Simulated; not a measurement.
YbS: the effect of functional

YbS:

```
Yb S
1.0
     0.00000    2.89417    2.89417
     2.89417    0.00000    2.89417
     2.89417    2.89417    0.00000
Yb S
1 1
Direct
  0.50000 0.50000 0.50000
  0.00000 0.00000 0.00000
```

The cell isn't the ideal one: volume scaled by 1.06.

Alike in all runs:

```yaml
Program: an electronic-structure code
Task: single point
Potentials_or_basis: all-electron LAPW, scalar-relativistic
Cutoff: 221 eV (chosen from the basis error)
Basis_error_allowed: 0.001 eV/atom
k_mesh: 8 × 8 × 8
Occupations: fermi-dirac, width 0.05 eV
Spin: collinear spin, ferromagnetic start
Starting_moments: "[1.0, 0.0] μB"
```

| functional | pressure (GPa) |
| --- | --- |
| LDA | ? |
| PBEsol | -8.3 |
| r2SCAN | -6.3 |

What does the run with functional LDA give?

Pressure -10.5 GPa.

Caveats: an open f shell can end in a state above the lowest; the starting moments weren't kept.

Cost: 3 timed runs behind this (inputs of 2 atoms) needed 15 to 28 s of wall time each, on 2 threads of Intel Xeon Platinum 8375C (Ice Lake). The hosts were shared with other jobs. The program was a development build.
